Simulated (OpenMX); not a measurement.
**BeSe under changes of volume**

One of the cells (16.616 Å³/atom); the others are scaled copies at fixed shape and fractional positions:

```
CELL_PARAMETERS angstrom
0.00000 2.55179 2.55179
2.55179 0.00000 2.55179
2.55179 2.55179 0.00000
ATOMIC_POSITIONS crystal
Se 0.75000 0.75000 0.75000
Be 0.00000 0.00000 0.00000
```

| Item | Value |
| --- | --- |
| Program | OpenMX 3.8.5 |
| Functional | PBE |
| Potentials or basis | OpenMX 2013 PBE set, Se7.0-s3p2d2, Be7.0-s2p2, fixed grid of 30 × 30 × 30 points |
| k mesh | 9 × 9 × 9 |
| Occupations | fermi-dirac, width 0.05 eV |
| Spin | no spin polarisation |

```csv
volume (Å³/atom),energy over the lowest point (meV/atom),gap on the mesh (eV)
15.313,68.86,2.60
15.639,?,?
15.965,29.86,2.71
16.616,7.84,2.81
16.942,2.31,2.85
17.268,0.00,2.89
```

Task: What does the run at 15.639 Å³/atom give?

Result: Energy over the lowest point 47.02 meV/atom; gap on the mesh 2.66 eV.

Worked out: A Birch-Murnaghan fit of order 3 (a polynomial in V^(-2/3)) to the other rows has its minimum at 17.35 Å³/atom, just outside them, with B0 = V·E''(V) = 76 GPa and B' = 3.6. It gives 47.04 meV/atom at 15.639 Å³/atom, against the run's 47.02. A straight line through the other rows of the gap, of slope 2.42 eV per unit of ln V, gives 2.66 eV, against the run's 2.66.

Energies are extrapolated to zero smearing.

Caveats: an odd mesh through Γ misses points on the zone boundary, where band edges often lie; the basis of atomic orbitals isn't converged, which shifts pressures, moduli and gaps. Spin-orbit coupling on Se is left out.

Cost: 6 timed runs behind this (PBE single point; inputs of 2 atoms) needed 41 to 49 s of wall time each (median 43 s), on one thread of Arm Neoverse V1. Launch command: `openmx BeSe.dat -nt 1 > BeSe.std`. The hosts were shared with other jobs, which can slow a run.
